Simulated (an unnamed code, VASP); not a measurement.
**One calculation of TlBr, two programs**

```
Tl Br
1.0
     0.00000    3.31961    3.31961
     3.31961    0.00000    3.31961
     3.31961    3.31961    0.00000
Tl Br
1 1
Direct
  0.00000 0.00000 0.00000
  0.50000 0.50000 0.50000
```

Change from the starting cell: volume scaled by 0.98.

Alike in both runs: task single point; functional PBE; k mesh 7 × 7 × 7; occupations fermi-dirac, width 0.05 eV; no spin polarisation.

```csv
,VASP,unnamed code
version,VASP 6.6.1,unnamed code
potentials or method,"VASP PAW PBE potentials, release 64 (Tl_d, Br)",unnamed-code PAW
plane-wave cutoff (eV),520,420
valence electrons in the cell,20,20
```

```tsv
	VASP	unnamed code	unnamed code less VASP
gap on the k mesh at the Fermi level (eV)	2.38	2.38	-0.006
least direct gap on the mesh (eV)	2.38	2.38	-0.006
pressure (GPa)	1.1	1.1	+0.03
```

Caveats: spin-orbit coupling is left out, which as a rule narrows the gap of such compounds by several tenths of an eV; an odd mesh through Γ misses points on the zone boundary, where band edges often lie (VASP); odd divisions of the mesh miss points on the zone boundary, where band edges often lie, so the gap on the mesh can be too wide (unnamed code).

How long it took:

- unnamed code: 0.92 s of wall time on 2 threads of an Arm Neoverse V1, started by `dft run input.yaml --threads 2 --pin off --max-ram 5120MiB --backend cpu --events-out ev --progress --plain --runs-dir out`.

Each time is that of a single run on a shared host, so it is rough. A run may also have computed things that aren't shown. The unnamed code was a development build.
